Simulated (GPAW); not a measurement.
Runs of GPAW 26.7.0 on LiCl. Symmetry: Fm-3m, No. 225, cubic system. The conventional cell has a = 5.130 Å, b = 5.130 Å, c = 5.130 Å, α = 90.00°, β = 90.00°, γ = 90.00°. Around Cl (site symmetry m-3m) lie 6 Li at 2.56 Å. Li (site symmetry m-3m) has 6 Cl at 2.56 Å as nearest neighbours. 

```tsv
task	level	potentials or basis	cell	k mesh	smearing	band path	band points	optimizer	fmax	max steps	gap on the mesh (eV)	pressure (GPa)	V0 of scaled cells (Å³/atom)	B0 (GPa)
equation of state	C09-vdW	GPAW PAW data sets (gpaw-data 1.2.1), pw	as given	7 × 7 × 7	fermi-dirac 0.05 eV	-	-	-	-	-	-	-	16.63	34
equation of state	SOGGA	PAW data sets generated in the run's folder for this functional, pw	as given	7 × 7 × 7	fermi-dirac 0.05 eV	-	-	-	-	-	-	-	16.17	36
band structure	revPBE	the program's PAW data sets (release 1.2.1) made for this functional, pw	as given	9 × 9 × 9	fermi-dirac 0.05 eV	GXWKGLUWLK,UX	80	-	-	-	6.52	2.2	-	-
single point	LDA	the program's PAW data sets (release 1.2.1) made for this functional, pw	as given	9 × 9 × 9	gaussian 0.1 eV	-	-	-	-	-	(a)	-2.8	-	-
relaxation of cell and atoms	RPBE+D4	the program's PAW data sets (release 1.2.1) made for this functional, pw	relaxed	9 × 9 × 9	fermi-dirac 0.05 eV	-	-	BFGS	0.02 eV/Å	60	6.68	0.0	-	-
band structure	BLYP	PAW data sets generated in the run's folder for this functional, pw	as given	9 × 9 × 9	fermi-dirac 0.05 eV	GXWKGLUWLK,UX	80	-	-	-	(c)	(b)	-	-
```

Alike in all rows: no spin polarisation; cutoff (eV) 800.

Fill in the values left out.

(a) 5.98; (b) 1.7; (c) 6.47.

Caveats: an odd mesh through Γ misses points on the zone boundary, where band edges often lie (some runs); the PAW data sets were made with another functional, which shifts forces and pressure a little (some runs); the real-space grid changes only in steps as the cell moves (some runs).

Runs at the PBE level aren't shown here.

Wall-clock times with 2 atoms in the input: LDA single point, 14 s; revPBE band structure, 37 s; SOGGA equation of state, 43 s; C09-vdW equation of state, 43 s; BLYP band structure, 43 s; RPBE+D4 cell relaxation, 70 s. They ran on one thread of Arm Neoverse V2 or Intel Xeon Platinum 8259CL (Skylake/Cascade Lake). Each time covers all that its run computed. The hosts were shared with other jobs.
